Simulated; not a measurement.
## YbSb, one cell by several methods

```
Yb Sb
1.0
     0.00000    2.96100    2.96100
     2.96100    0.00000    2.96100
     2.96100    2.96100    0.00000
Yb Sb
1 1
Direct
  0.00000 0.00000 0.00000
  0.51170 0.51170 0.51170
```

Atom numbers follow the list: Yb1, Sb2.

Conventional cell: a = 4.187 Å, b = 4.187 Å, c = 10.257 Å, α = 90.00°, β = 90.00°, γ = 120.00°. Yb (atom 1) is surrounded by 6 Sb at 2.89 to 3.03 Å. Sb (atom 2) is surrounded by 6 Yb at 2.89 to 3.03 Å.

The geometry is COD entry 9008773, unchecked; take it as a test cell. The listed cell was then made from it by scaling, straining or moving an atom.

Semilocal functionals without a Hubbard term describe localised f shells poorly; where the shell is localised, the real material differs.

Spin–orbit coupling is left out, though it moves levels of the heavy atoms by tenths of an eV or more.

Methods: DFT, PBE, PAW with the program's default frozen-core files, scalar-relativistic; DFT, PBE, all-electron PAW with datasets made for the crystal, scalar-relativistic; DFT, PBE, all-electron LAPW, scalar-relativistic.

For PAW: a Γ-centred 11×11×11 k mesh, Fermi–Dirac smearing of 0.05 eV, cutoff 420 eV, no spin polarisation. The crystal-made all-electron datasets (AE datasets) take a cutoff of 280 eV at this cell. LAPW targets a basis error of 0.5 meV/atom. The runs share mesh, smearing and spin set-up. Plane-wave (PAW) pressures include the program's estimate of the Pulay term.

Stress and pressure are positive in compression.

The change that made this cell: atom 2 (Sb) moved by (0.0693, 0.0693, 0.0693) Å.

No spin–orbit coupling: at heavy atoms the gradients can be off by tens of per cent for that reason.

In a metal, gradients converge slowly with the k mesh: the values move by tens of per cent from one mesh to another, at times in sign, so only the comparison on one mesh counts.

```
                             quantity     PAW  AE datasets    LAPW
                       pressure (GPa)    9.68         9.69    9.69
                      stress yz (GPa)   -0.22        -0.22   -0.22
                      stress xz (GPa)   -0.22        -0.22   -0.22
                      stress xy (GPa)   -0.22        -0.22   -0.22
               force on Yb1, x (eV/Å)   0.500        0.500   0.500
               force on Sb2, x (eV/Å)  -0.500       -0.500  -0.500
field gradient Vzz at Sb2 (10²¹ V/m²)    0.53         0.52       –
```

PAW's pressure differs from the LAPW value by about 0.01 GPa or less.

Timing: 3 timed runs behind this (inputs of 2 atoms) took 23 s to 3.4 min of wall time each, on one thread (processor not recorded). The program was a development build.
